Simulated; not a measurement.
The cell is COD entry 4124017, as deposited and not checked against the literature; nothing was relaxed.

A run of the program printed the following.

```
Ca: projections on atomic orbitals take those of the free atom 1s2 2s2 2p6 3s2 3p6 4s2, of charge +0.00 (hamiltonian.pseudopotentials.projection_atoms)
Ga: projections on atomic orbitals take those of the free atom 1s2 2s2 2p6 3s2 3p6 3d10 4s2 4p1, of charge +0.00 (hamiltonian.pseudopotentials.projection_atoms)
Si: projections on atomic orbitals take those of the free atom 1s2 2s2 2p6 3s2 3p2, of charge +0.00 (hamiltonian.pseudopotentials.projection_atoms)
H: projections on atomic orbitals take those of the free atom 1s1, of charge +0.00 (hamiltonian.pseudopotentials.projection_atoms)
LAPW: plane waves up to 10.139 Å⁻¹, error target 5.0e-4 eV per atom; small_component_spin mean_spin; H in spheres of 0.589 Å, 1 of its electrons in bands, Dirac shells []; Si in spheres of 1.164 Å, 12 of its electrons in bands, Dirac shells []; Ca in spheres of 1.164 Å, 18 of its electrons in bands, Dirac shells []; Ga in spheres of 1.164 Å, 21 of its electrons in bands, Dirac shells []
Engine: dft
Pseudopotentials: kind: all_electron
Pseudopotential: Ca, LAPW, valence charge 18, Koelling and Harmon's equation, gaussian nucleus
Pseudopotential: Ga, LAPW, valence charge 21, Koelling and Harmon's equation, gaussian nucleus
Pseudopotential: Si, LAPW, valence charge 12, Koelling and Harmon's equation, gaussian nucleus
Pseudopotential: H, LAPW, valence charge 1, Koelling and Harmon's equation, gaussian nucleus
Functional definition: PBE
  parameter kappa = 0.804
  parameter beta = 0.06672455060314922
  exchange = pbe_x(kappa = kappa, mu = beta*pi^2/3)
  correlation = pbe_c(beta = beta)
Crystal: 4 atoms, lattice volume = 69.036 Å³
Basis set: ecut = 391.68507916179965 eV, 1191 PW (Γ), exchange–correlation at level 2
Bands: 32, of which v1, the nominal top of the filled ones, is band 26 counted from 1 (25 counted from 0)
Symmetry: 6 space group operations
Space group: P3m1 (ITA 156), of the structure as read, at distance tolerance 4.1e-5 Å
k-points: 32 of 245 (time reversal used)
Non-local potential: Ca, projectors of the file, none
Non-local potential: Ga, projectors of the file, none
Non-local potential: Si, projectors of the file, none
Non-local potential: H, projectors of the file, none
Initial density: superposition of atomic densities (chi_scale 0.1, normalization cell, long waves kept (reshape's long-wave potential 0.00 eV rms))
Initial wavefunctions: plane waves of lowest kinetic energy (no species holds an atomic orbital)
Functional: x = pbe(κ = 0.804, μ = 0.2195149727645171), c = pbe(β = 0.06672455060314922)
iter 1 solved again at ethr=2.10e-3 eV; its pass at ethr=1.00e-1 eV (dr2=1.09e0 eV) is discarded
SCF iter   1: F=—  HF=-79324.348542 eV  |F-HF|=—  |Δ(HF+E_count)|=         —  Δρ=3.71e-2  dr2=1.09e0  ethr=2.10e-3  ⟨swp⟩=2.0  Hψ=6646  notcnv=0
preconditioner: auto → Resta (q_TF=auto, 2.602 Å⁻¹)  ε∞=3.2  [insulator: Δε(μ)=0.910 eV  Ē_g=15.436 eV  σ=0.030 eV  W_gap=1.00  n_scr=20 (ndim 8)  ℏωp=22.8 eV  f_vac=0.000  D(μ)=0.00/eV (n_scr^D=0)  ε∞_Penn≈3.2]
SCF iter   2: F=—  HF=-79324.038621 eV  |F-HF|=—  |Δ(HF+E_count)|=   3.10e-1  Δρ=1.88e-2  dr2=3.04e-1  ethr=2.10e-3  ⟨swp⟩=2.8  Hψ=3133  notcnv=0
SCF iter   3: F=—  HF=-79323.992453 eV  |F-HF|=—  |Δ(HF+E_count)|=   4.62e-2  Δρ=6.68e-3  dr2=3.91e-2  ethr=5.84e-4  ⟨swp⟩=3.0  Hψ=3186  notcnv=0
SCF iter   4: F=—  HF=-79323.957011 eV  |F-HF|=—  |Δ(HF+E_count)|=   3.54e-2  Δρ=2.56e-3  dr2=5.85e-3  ethr=7.52e-5  ⟨swp⟩=3.0  Hψ=3157  notcnv=0
iter 5 solved again at ethr=3.27e-7 eV; its pass at ethr=1.12e-5 eV (dr2=1.70e-4 eV) is discarded
SCF iter   5: F=—  HF=-79323.958755 eV  |F-HF|=—  |Δ(HF+E_count)|=         —  Δρ=4.65e-4  dr2=1.70e-4  ethr=3.27e-7  ⟨swp⟩=2.0  Hψ=5319  notcnv=0
the basis was enlarged: its passes take 286.7 KiB over the memory plan, 1 of 1 planned eigensolver slots
SCF iter   6: F=—  HF=-79323.958840 eV  |F-HF|=—  |Δ(HF+E_count)|=   8.43e-5  Δρ=1.60e-4  dr2=1.88e-5  ethr=3.27e-7  ⟨swp⟩=3.0  Hψ=3067  notcnv=0
SCF iter   7: F=—  HF=-79323.958857 eV  |F-HF|=—  |Δ(HF+E_count)|=   1.71e-5  Δρ=5.11e-5  dr2=1.77e-6  ethr=3.62e-8  ⟨swp⟩=3.0  Hψ=3072  notcnv=0
SCF iter   8: F=—  HF=-79323.958858 eV  |F-HF|=—  |Δ(HF+E_count)|=   1.47e-6  Δρ=9.34e-6  dr2=1.07e-7  ethr=3.40e-9  ⟨swp⟩=3.0  Hψ=3072  notcnv=0
SCF iter   9: F=-79323.958858 eV  HF=-79323.958858 eV  |F-HF|=1.14e-9  |Δ(HF+E_count)|=   3.53e-8  Δρ=3.25e-6  dr2=8.18e-9  ethr=2.05e-10  ⟨swp⟩=3.0  Hψ=3054  notcnv=0
SCF 1 converged in 9 iterations: F = -79323.958858 eV  dr2 = 8.18e-9
NSCF: frozen V_eff on 65 k-points
SCF converged after 9 iterations
Free energy (F): -79323.958858 eV
Harris-Foulkes:  -79323.958858 eV  (|F-HF|=1.14e-9)
Internal energy: -79323.958857 eV  (E = F + TS)
E sigma→0 (E₀):  -79323.958858 eV
Entropy (-TS):   -0.000001 eV (-0.000 meV/atom)
Fermi energy:    9.144763 eV
--- Per-component energies (eV) ---
  E_band       = -4390.737831
  E_kinetic    = 80529.536217
  E_xc         = -3622.726687
  E_electrostatic = -156230.768387  (all electrons and nuclei)
  E_smearing   = -0.000001  (= −TS)
  E_closure    = 0.000000  (closes the sum)
  E_atoms      = -79308.850276  (free atoms, spherical and without spin; not in F)
  Σ components = -79323.958858   (vs F -79323.958858, Δ=0.00e0)
  Basis errors (estimates in eV, not in F): energy 1.7e-4 per atom: plane waves 1.5e-4 (8.9e-5 summed), levels above the bands 2.4e-55, relativity 1.4e-8, radial functions 1.8e-5, core shells 6.0e-11; eigenvalues (radial functions only) 1.2e-6; not estimated: angular momenta, meshes, grids; target (lapw.basis_error) 5.0e-4; muffin-tin radii H 0.589 Å, Si 1.164 Å, Ca 1.164 Å, Ga 1.164 Å
--- Forces (eV/Å), atoms counted from 1 ---
  atom   1  Ca     0.00000000     0.00000000    -0.00280059
  atom   2  Ga     0.00000000     0.00000000    -0.02738107
  atom   3  Si     0.00000000    -0.00000000    -0.00070562
  atom   4  H      0.00000000     0.00000000     0.03089418
  max |Σ_I F_I| component: 6.90e-6 eV/Å
--- Stress (GPa, compression-positive) ---
        0.118069       0.000000       0.000000
       -0.000000       0.118069       0.000000
        0.000000       0.000000       0.042527
  P = ⅓ Tr σ = 0.0929 GPa (0.929 kbar)
--- Band table (eV; the first three rows and the last of 32) ---
  k-point 0: bands = ["-399.2950", "-319.6706", "-319.6598", "-319.6598", "-134.7784", "-124.6813", "-85.5272", "-85.4964", "-85.4964", "-80.7248", "-80.7248", "-80.6943", "-32.2604", "-13.3359", "-13.2216", "-13.2216", "-5.9830", "-5.9242", "-5.9242", "-5.8722", "-5.8722", "-1.5555", "4.3637", "6.8474", "8.2992", "8.2992", "10.1777", "12.0005", "12.0005", "12.5539", "12.5539", "12.7778"]
  k-point 1: bands = ["-399.2950", "-319.6706", "-319.6598", "-319.6598", "-134.7784", "-124.6813", "-85.5272", "-85.4964", "-85.4964", "-80.7248", "-80.7248", "-80.6943", "-32.2602", "-13.3420", "-13.2213", "-13.2213", "-5.9796", "-5.9245", "-5.9245", "-5.8724", "-5.8724", "-1.3843", "3.4801", "7.7442", "8.4501", "8.4501", "10.4144", "11.2179", "11.2179", "12.2627", "12.2627", "12.7669"]
  k-point 2: bands = ["-399.2950", "-319.6706", "-319.6598", "-319.6598", "-134.7784", "-124.6813", "-85.5272", "-85.4964", "-85.4964", "-80.7248", "-80.7248", "-80.6943", "-32.2600", "-13.3518", "-13.2208", "-13.2208", "-5.9741", "-5.9250", "-5.9250", "-5.8727", "-5.8727", "-1.0392", "2.4369", "8.7697", "8.7697", "8.8761", "10.6165", "10.6165", "10.6348", "11.5808", "11.5808", "12.0840"]
  k-point 31: bands = ["-399.2950", "-319.6706", "-319.6598", "-319.6598", "-134.7784", "-124.6813", "-85.5272", "-85.4964", "-85.4964", "-80.7248", "-80.7248", "-80.6943", "-32.2538", "-13.3325", "-13.2924", "-13.2662", "-5.9480", "-5.9367", "-5.9109", "-5.8765", "-5.8680", "1.1321", "2.2068", "4.4288", "5.4751", "7.2356", "11.0404", "12.2838", "12.4937", "12.8731", "13.3524", "13.5038"]
--- Löwdin populations: 4 sites ---
  site symbol       q [e]
     0     Ca     18.2657
     1     Ga     31.4972
     2     Si     14.6633
     3      H      1.2932
  spilling = 0.004251 (of n_electrons = 66.000000)
```

The cell and starting positions:

```
CELL_PARAMETERS angstrom
4.09110 0.00000 0.00000
-2.04555 3.54300 0.00000
0.00000 0.00000 4.76280
ATOMIC_POSITIONS crystal
Ca 0.33333 0.66667 0.00000
Ga 0.00000 0.00000 0.55680
Si 0.66667 0.33333 0.43370
H 0.00000 0.00000 0.92500
```

Parts of the input that the log doesn't repeat:

```yaml
  band_path:
    path:
      - [0.0, 0.0, 0.0]
      - [0.5, 0.0, 0.0]
      - [0.3333333333, 0.3333333333, 0.0]
      - [0.0, 0.0, 0.0]
      - [0.0, 0.0, 0.5]
      - [0.5, 0.0, 0.5]
      - [0.3333333333, 0.3333333333, 0.5]
      - [0.0, 0.0, 0.5]
      - [0.5, 0.0, 0.5]
    npoints: 8
output:
  forces: true
  stress: true
  eigenvalues: true
  populations: true
  dos: { projected: true, de: 0.2, e_range: [-14, 8] }
```

(1) Write the input that produced this log.

Results:

(1) 
```yaml
crystal:
  lattice:
    - [4.0911015028, 0.0, 0.0]
    - [-2.0455507514, 3.5429978309, 0.0]
    - [0.0, 0.0, 4.7628]
  atoms:
    - { symbol: Ca, position: [0.3333333333, 0.6666666667, 0.0] }
    - { symbol: Ga, position: [0.0, 0.0, 0.5568] }
    - { symbol: Si, position: [0.6666666667, 0.3333333333, 0.4337] }
    - { symbol: H, position: [0.0, 0.0, 0.925] }
kpoints:
  mp_grid: { grid: [7, 7, 5] }
  band_path:
    path:
      - [0.0, 0.0, 0.0]
      - [0.5, 0.0, 0.0]
      - [0.3333333333, 0.3333333333, 0.0]
      - [0.0, 0.0, 0.0]
      - [0.0, 0.0, 0.5]
      - [0.5, 0.0, 0.5]
      - [0.3333333333, 0.3333333333, 0.5]
      - [0.0, 0.0, 0.5]
      - [0.5, 0.0, 0.5]
    npoints: 8
scf:
  occupations: { method: fermi_dirac, width: 0.03 }
hamiltonian:
  xc: pbe
  pseudopotentials: { kind: all_electron, lapw: { basis_error: 0.0005 } }
output:
  forces: true
  stress: true
  eigenvalues: true
  populations: true
  dos: { projected: true, de: 0.2, e_range: [-14, 8] }
```
This is the input that was run; digits and keys that the log doesn't show could differ in an equivalent one.

Timing: the run behind this (4 atoms in its input) took 30 s of wall time on one thread (processor not recorded). The program was a development build.
